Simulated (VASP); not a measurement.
The system is FeB2.

```
CELL_PARAMETERS angstrom
3.04500 0.00000 0.00000
-1.52250 2.63705 0.00000
0.00000 0.00000 3.03500
ATOMIC_POSITIONS crystal
Fe 0.00000 0.00000 0.00000
B 0.66667 0.33333 0.50000
B 0.33333 0.66667 0.50000
```

| Property | Result |
| --- | --- |
| Program | VASP 6.6.1 |
| Task | relaxation of cell and atoms |
| Functional | PBEsol |
| Potentials or basis | VASP PAW PBE potentials, release 64 (Fe, B) |
| Cutoff | 600 eV |
| k mesh | 8 × 8 × 8 |
| Occupations | fermi-dirac, width 0.05 eV |
| Spin | collinear spin, ferromagnetic start |
| Starting moments | [3.0, 0.0, 0.0] μB |

At the start: pressure -18.9 GPa; volume 8.12 Å³/atom.

**Question.** How do energy, volume and symmetry change on relaxing?

**Answer.** Over 10 steps the energy falls by 97.9 meV/atom and the volume is 7.05 Å³/atom (-13.3 %); space group P6/mmm (No. 191, to 0.05 Å); moment 0.61 μB per cell.

The path:
```tsv
step	energy change (eV)	largest force (eV/Å)	pressure (GPa)	volume (Å³)
1	0.0000	0.0000	-18.95	24.37
2	-0.1806	0.0000	8.58	21.14
3	-0.1977	0.0000	0.73	21.72
4	-0.1978	0.0000	-0.54	21.82
5	-0.2245	0.0000	0.70	21.57
6	-0.2786	0.0000	7.31	20.79
7	-0.2931	0.0000	1.50	21.07
8	-0.2935	0.0000	0.35	21.13
9	-0.2935	0.0000	0.52	21.12
10	-0.2936	0.0000	0.33	21.14
```

Final structure:
```yaml
crystal:
  lattice:
    - [3.03272, 0.00000, 0.00000]
    - [-1.51636, 2.62641, 0.00000]
    - [0.00000, 0.00000, 2.65412]
  atoms:
    - { symbol: Fe, position: [0.00000, 0.00000, 0.00000] }
    - { symbol: B, position: [0.66667, 0.33333, 0.50000] }
    - { symbol: B, position: [0.33333, 0.66667, 0.50000] }
```

Caveat: the PAW data sets were made with another functional, which shifts forces and pressure a little; the volume moved by -13 % from the deposited cell, more than functionals usually miss; a cell with one magnetic atom can't hold antiferromagnetic order, which such compounds often take.

Run time: the PBEsol cell relaxation behind this (3 atoms in its input) needed 2.1 min on one MPI rank of Intel Xeon Platinum 8488C (Sapphire Rapids). Launch command: `mpirun -np 1 vasp_std > vasp.out`. The host was shared with other jobs.
